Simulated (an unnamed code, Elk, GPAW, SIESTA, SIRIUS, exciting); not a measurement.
# Ti: 6 runs at one level of theory

```
Ti
1.0
     0.00000    2.03000    2.03000
     2.03000    0.00000    2.03000
     2.03000    2.03000    0.00000
Ti
1
Cartesian
  0.0000 0.0000 0.0000
```

This isn't the form of Ti at room conditions, which is hcp.

Alike in all runs: task equation of state; functional PBEsol; k mesh 11 × 11 × 11; occupations fermi-dirac, width 0.05 eV; no spin polarisation; no spin-orbit coupling.

```tsv
program and potentials	plane-wave cutoff (eV)	notes	equilibrium volume (Å³/atom)	bulk modulus (GPa)
exciting, all-electron LAPW+lo, shipped species files, valence relativity iora*	-	-	16.65	114.0
Elk, all-electron APW+lo, large basis	-	-	16.65	114.0
GPAW, PAW data sets generated for this functional	600	-	16.73	114.1
SIRIUS, PseudoDojo 0.4.1 PBEsol standard (scalar relativistic)	1152	-	?	?
unnamed code, all-electron LAPW, scalar-relativistic	-	-	16.65	114.0
SIESTA, files PseudoDojo sr-pbesol-0.4.1-standard, DZP (energy shift 0.003 Ry; two zetas on semicore shells)	-	atomic basis; noisy fit	16.72	115.5
```

Problem. Estimate from the other rows what the run with SIRIUS, PseudoDojo 0.4.1 PBEsol standard (scalar relativistic) gave.

Solution. Equilibrium volume 16.66 Å³/atom; bulk modulus 113.8 GPa. The other rows, which needn't bracket it: equilibrium volume 16.65 to 16.73; bulk modulus 114.0 to 115.5.

Time and hardware: PBEsol equation of state in the unnamed code, 26 s on one thread. Each time covers all that its run computed. The hosts were shared, so the times are rough. The unnamed code was a development build.
